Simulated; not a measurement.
## MnAu: the effect of functional

MnAu:

```
CELL_PARAMETERS angstrom
3.18623 0.00000 0.00000
0.00000 3.18623 0.00000
0.00000 0.00000 3.18623
ATOMIC_POSITIONS crystal
Au 0.00000 0.00000 0.00000
Mn 0.50000 0.50000 0.50000
```

The cell comes from a database or a generator and needn't be the stable form of this composition.

The cell isn't the ideal one: volume scaled by 0.98.

Alike in all runs:

- Program: an electronic-structure code
- Task: single point
- Potentials or basis: all-electron LAPW, scalar-relativistic
- Cutoff: 256 eV (chosen from the basis error)
- Basis error allowed: 0.001 eV/atom
- k mesh: 8 × 8 × 8
- Occupations: fermi-dirac, width 0.05 eV
- Spin: collinear spin, ferromagnetic start
- Starting moments: [0.0, 4.0] μB

```csv
functional,pressure (GPa),moment (μB)
LDA,-9.9,3.91
PBEsol,?,?
r2SCAN,3.3,4.28
```

Task: What does the run with functional PBEsol give?

Result: Pressure -4.0 GPa; moment 4.00 μB.

Wall time of the runs with 2 atoms in the input: LDA single point, 19 s; PBEsol single point, 20 s; r2SCAN single point, 34 s. They ran on 2 threads of Arm Neoverse V1. This isn't a like-for-like benchmark. The hosts were shared, so the times are rough. The program was a development build.
